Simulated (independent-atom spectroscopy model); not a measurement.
Zr₂HBr₂: core-loss edges

Material: Zr₂HBr₂, density 5.362 g/cm³ (from a DFT-relaxed cell). Calculated core-loss signals from Born partial cross sections, each subshell integrated from its own tabulated edge; fine structure, white lines and giant resonances are missing. Listed are K, p, d and f edges from 35 to 3200 eV; where a pair is split by more than 0.35 of the window only the lower edge is given, and overlap of windows is ignored.

Conditions: 300 keV beam, collection semi-angle 50 mrad, window 50 eV.

| edge (eV) | assignment | relative intensity | cross section (b) |
| --- | --- | --- | --- |
| 69 | Br M4,5 | 100.0 | 41400 |
| 179 | Zr M4,5 | 37.7 | 15600 |
| 182 | Br M2,3 | 11.1 | 4600 |
| 330 | Zr M2,3 | 6.1 | 2510 |
| 1550 | Br L3 | 0.52 | 217 |
| 2223 | Zr L3 | 0.23 | 95.8 |

Q: How do the shares of the listed intensity compare with the atomic fractions?

A: Br: 71.7 % of the intensity, 40.0 % of the atoms; Zr: 28.3 % of the intensity, 40.0 % of the atoms. Partial cross sections fall steeply with edge energy. No peak is listed for H (not excited, outside the range or under the cut).
